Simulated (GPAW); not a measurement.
The system is TiO2.

```
Ti O
1.0
     4.59984    0.00000    0.00000
     0.00000    4.59984    0.00000
     0.00000    0.00000    2.95921
Ti O
2 4
Direct
  0.00000 0.00000 0.50000
  0.50000 0.50000 0.00000
  0.30432 0.30432 0.50000
  0.19568 0.80432 0.00000
  0.80432 0.19568 0.00000
  0.69568 0.69568 0.50000
```

The cell is a database's computed one.

| Quantity | Value |
| --- | --- |
| Program | GPAW 26.7.0 |
| Task | relaxation of cell and atoms |
| Functional | OLYP |
| Dispersion | D3(BJ) |
| Potentials or basis | PAW data sets generated in the run's folder for this functional |
| Cutoff | 800 eV |
| Basis | pw |
| k mesh | 4 × 4 × 6 |
| Occupations | fermi-dirac, width 0.05 eV |
| Spin | no spin polarisation |

At the start: pressure -5.4 GPa; volume 10.44 Å³/atom.

Task: How do energy, volume and symmetry change on relaxing?

Result: Over 17 steps the energy falls by 3.8 meV/atom and the volume is 10.19 Å³/atom (-2.4 %); space group P4_2/mnm (No. 136, to 0.05 Å).

The path:
```csv
step,energy change (eV),largest force (eV/Å),pressure (GPa),volume (Å³)
1,0.0000,0.0287,-5.38,62.61
2,-0.0041,0.0152,-4.97,62.50
3,-0.0096,0.0102,-4.19,62.29
4,-0.0157,0.0400,-3.09,62.00
5,-0.0203,0.0609,-1.76,61.65
6,-0.0222,0.0614,-0.35,61.26
7,-0.0212,0.0267,0.93,60.91
8,-0.0213,0.0251,0.91,60.91
9,-0.0214,0.0214,0.86,60.92
10,-0.0215,0.0162,0.80,60.93
11,-0.0217,0.0099,0.71,60.95
12,-0.0219,0.0030,0.62,60.97
13,-0.0221,0.0039,0.50,60.99
14,-0.0223,0.0101,0.38,61.02
15,-0.0224,0.0153,0.25,61.05
16,-0.0226,0.0183,0.10,61.08
17,-0.0227,0.0174,-0.05,61.12
```

Final structure:
```
CELL_PARAMETERS angstrom
4.56085 0.00000 0.00000
0.00000 4.56085 0.00000
0.00000 0.00000 2.93823
ATOMIC_POSITIONS crystal
Ti 0.00000 0.00000 0.50000
Ti 0.50000 0.50000 0.00000
O 0.30358 0.30358 0.50000
O 0.19642 0.80358 0.00000
O 0.80358 0.19642 0.00000
O 0.69642 0.69642 0.50000
```

Caveat: the k mesh is coarse; the real-space grid changes only in steps as the cell moves.

Cost: the OLYP+D3(BJ) cell relaxation behind this (6 atoms in its input) needed 11 min of wall time on one thread of Arm Neoverse V2. The host was shared, so the time is rough.
